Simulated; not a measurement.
Varying the input for PbS

All trials start from this input:

```yaml
crystal:
  lattice:
    - [4.0896976867, 0.0, 0.0]
    - [-2.0448488433, 3.5417820905, 0.0]
    - [0.0, 0.0, 3.788167]
  atoms:
    - { symbol: Pb, position: [0.0, 0.0, 0.0] }
    - { symbol: S, position: [0.66666667, 0.33333333, 0.5] }
basis:
  ecutwfc: 420
kpoints:
  mp_grid: { grid: [6, 6, 4] }
hamiltonian:
  xc: pbe
scf:
  occupations: { method: gaussian, width: 0.1 }
output:
  forces: true
  stress: true
  eigenvalues: true
```

Command:

```bash
dft run input.yaml --threads 1 --pin off --max-ram 1331MiB --backend cpu --events-out ev --progress --plain --runs-dir out
```

The run converges in 6 SCF iterations on 21 irreducible k-points: pressure -0.39 GPa, no gap.

The inputs are trials, many of them unsound on purpose. Their numbers show the effect of the settings and aren't properties of the material. Each trial's input is given as a difference from the reference's; energies are extrapolated to zero smearing where there is one, and pressure is positive in compression.

Question: Trial 1:

```diff
 kpoints:
-  mp_grid: { grid: [6, 6, 4] }
+  mp_grid: { grid: [3, 3, 1], shift: [0.42, 0.5, 0.92] }
 hamiltonian:
+  hubbard: { sites: [{ species: S, l: p, u_eff: 8.1 }] }
 scf:
+  max_iter: 100
```

What does the program give?

Answer: The run converges in 8 SCF iterations on 9 irreducible k-points: pressure 6.61 GPa, largest force 0.009 eV/Å, gap on the sampled k-points 2.88 eV (the reference is a metal, so it comes from the sampling or the changed settings). It warns that the mesh lowers the symmetry. Under a U the state reached may not be the lowest.

Question: Trial 2:

```diff
 basis:
-  ecutwfc: 420
+  ecutwfc: 270
 kpoints:
-  mp_grid: { grid: [6, 6, 4] }
+  mp_grid: { grid: [3, 3, 2] }
 scf:
-  occupations: { method: gaussian, width: 0.1 }
+  occupations: { method: cold, width: 0.02 }
+  eigensolver: { mixed_precision: false }
+  max_iter: 60
```

What happens?

Answer: The run converges in 8 SCF iterations on 6 irreducible k-points: energy 185 meV per atom above the reference, pressure -2.82 GPa, no gap. It warns that the cutoff lies under the recommended one, 420 eV for these potentials.

Question: Trial 3:

```diff
 kpoints:
-  mp_grid: { grid: [6, 6, 4] }
+  mp_grid: { grid: [0, 4, 4] }
 scf:
+  eigensolver: { kind: davidson }
+  max_iter: 67
```

What happens?

Answer: The program refuses the input:

```text
Error: invalid value for `kpoints.mp_grid.grid`: each dimension must be in 1..=255
```

Next try, with these keys changed back:

```diff
 kpoints:
-  mp_grid: { grid: [0, 4, 4] }
+  mp_grid: { grid: [6, 6, 4] }
```

The run converges in 6 SCF iterations on 21 irreducible k-points: the reference's energy to 0.01 meV per atom, pressure -0.39 GPa, no gap.

Question: Trial 4:

```diff
 scf:
-  occupations: { method: gaussian, width: 0.1 }
+  occupations: { method: fixed }
+  max_iter: 70
```

How does this run end?

Answer: The run converges in 6 SCF iterations on 21 irreducible k-points: energy 6.05 meV per atom above the reference, pressure 0.03 GPa, no gap. It warns that bands overlap at the filling; that the bands looked metallic on the way.

Question: Trial 5:

```diff
 basis:
-  ecutwfc: 420
+  ecutwfc: 450
 hamiltonian:
+  dispersion: none
 scf:
-  occupations: { method: gaussian, width: 0.1 }
+  occupations: { method: fixed }
+  lower_state_search: "off"
+  max_iter: 96
```

What does the program give?

Answer: The run converges in 6 SCF iterations on 21 irreducible k-points: pressure 0.03 GPa, no gap. It warns that bands overlap at the filling; that the bands looked metallic on the way.

Question: Trial 6:

```diff
 basis:
-  ecutwfc: 420
+  ecutwfc: 270
 kpoints:
-  mp_grid: { grid: [6, 6, 4] }
+  mp_grid: { kspacing: 1.0 }
 hamiltonian:
+  dispersion: d4
+  pseudopotentials: { kind: nc }
 scf:
+  max_iter: 72
+relax:
+  adjacent_minimum: "off"
+  cell: { p_target: -80 }
+  max_steps: 6
```

What does the program give?

Answer: It warns that the cutoff lies under the recommended one, 850 eV for these potentials. The run stops unconverged after 53 SCF iterations:

```text
Error: variable-cell relaxation did not converge after 7 `relax_step` rows, as none of its last 1 fresh-basis SCF(s) at a relaxed cell met both thresholds with a finite energy. The last misses `relax.cell.stress_tol`: largest allowed force component 5.37e-16 eV/Å (`relax.f_tol` 1.00e-2 eV/Å) …
```

Next try, with these keys changed back:

```diff
-relax:
-  adjacent_minimum: "off"
-  cell: { p_target: -80 }
-  max_steps: 6
```

The run converges in 8 SCF iterations on 4 irreducible k-points: pressure -3.59 GPa (unreliable at so low a cutoff), gap on the sampled k-points 1.30 eV (the reference is a metal, so it comes from the sampling or the changed settings). It warns that the cutoff lies under the recommended one, 850 eV for these potentials.

Time and hardware: 8 of the runs behind this (inputs of 2 atoms; 1 unconverged or failed) lasted 0.68 to 5.4 s of wall time each (median 4.1 s), on one thread (processor not recorded). For example: PBE+D4 single point, 0.68 s; PBE+U single point, 4 s; PBE single point (5 runs), 1.2 to 5 s each. This isn't a like-for-like benchmark. The program was a development build.
